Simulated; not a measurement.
ZrS: strain energy, fitted

ZrS, Fm-3m, a = 5.229 Å. The structure is a COD entry; whether it is the stable form wasn't checked. The program: PBE, PAW, 420 eV, Γ-centred 12×12×8 mesh on 4 atoms, Gaussian smearing 0.10 eV; no spin polarisation. Series: strain along c alone, the other axes held, atoms fixed by symmetry; x is the strain in per cent. The axes a, b, c are those of the computed cell (3.697, 3.697, 5.229 Å), along [1 1 0], [-1 1 0], [0 0 1] of the cell named above. y is the free energy over the unstrained cell, V0 = 17.867 Å³/atom.

| x (%) | y (meV/atom) |
| --- | --- |
| -3.0 | ? |
| -2.0 | 6.63 |
| -1.0 | 1.33 |
| 0.0 | 0.00 |
| 1.0 | 1.95 |
| 2.0 | 6.70 |
| 3.0 | 13.94 |

Problem. Fit y = c2 x² + c3 x³ to the other rows, turn c2 into a modulus, and predict the missing energy.

Solution. Least squares on the rows shown. y = 1.6268 x² − 0.020666 x³. In eV per unit strain² c2 is 16.27; this is C33 with relaxed ions (E = ½ C33 V0 ε²): 2 × 16.27 × 160.2 / (17.867) = 292 GPa. The unstrained cell keeps some stress along the strain, worth a slope of 0.42 meV/atom per %, which the form leaves out. With a term in x⁴ added, the coefficient of x² becomes 1.758, 8 % more, which shows how far this figure hangs on the form. At x = -3.0 the fit asked for gives 15.20 meV/atom. The run gave 16.56 meV/atom, so the fit is 1.36 meV/atom too low, 8.2 % of the span of the series, against an rms of 0.27 meV/atom on the fitted rows. The row lies outside the fitted range. With a term in x⁴ added, a fit to the same known rows predicts 13.60 meV/atom, further off still.

Cost: 7 of the runs behind this (PBE single point; inputs of 4 atoms) needed 14 to 17 s of wall time each (median 16 s), on one thread (processor not recorded). Launch command: `dft run input.yaml --threads 1 --pin off --max-ram 1331MiB --backend cpu --events-out ev --progress --plain --runs-dir out`. The program was a development build.
